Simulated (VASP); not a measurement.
Runs of VASP 6.6.1 on Bi2Se. The cell holds a slab with vacuum, 6 atoms: a = 4.255 Å, b = 4.255 Å, c = 34.498 Å, α = 90.00°, β = 90.00°, γ = 87.16°. 

| task | level | cell | k mesh | smearing | atoms held fixed (from 0) | gap on the mesh (eV) | largest force (eV/Å) |
| --- | --- | --- | --- | --- | --- | --- | --- |
| relaxation of the atoms | PBE+TS | atoms relaxed from: the (0 0 1) slab of BiSe, cut from the database cell, not relaxed | 5 × 5 × 1 | gaussian 0.05 eV | [0, 1, 4] | none | - |
| single point | PBE | the (0 0 1) slab of BiSe, cut from the database cell, not relaxed | 6 × 6 × 1 | fermi-dirac 0.05 eV | - | none | 0.67 |
| work function | PBE | the (0 0 1) slab of BiSe, cut from the database cell, not relaxed | 6 × 6 × 1 | gaussian 0.05 eV | - | none | (a) |
| relaxation of the atoms | PBE | atoms relaxed from: the (0 0 1) slab of BiSe, cut from the database cell, not relaxed | 5 × 5 × 1 | gaussian 0.05 eV | [0, 1, 4] | none | - |

Alike in all rows: potentials or basis VASP PAW PBE potentials, release 64 (Bi_d, Se); no spin polarisation; cutoff (eV) 520.

**Question.** Fill in the values left out.

**Answer.** (a) 0.70.

Caveats: spin-orbit coupling is left out, which moves the levels of the heavy elements; atom-pairwise D2, TS and ULG terms overbind metals (some runs).

A k mesh can miss the band edges, and the runs leave out spin-orbit coupling on Bi, Se.

A gap of «none» marks a metal or a gap under the smearing width.

Run times: 4 timed runs behind this took 7.4 to 95 min of wall time each, on one MPI rank of Intel Xeon Platinum 8488C (Sapphire Rapids). Of these: PBE single point, 7.4 min; PBE relaxation, 48 min. Launch command: `mpirun -np 1 vasp_std > vasp.out`. This isn't a like-for-like benchmark. The hosts were shared with other jobs, which can slow a run.
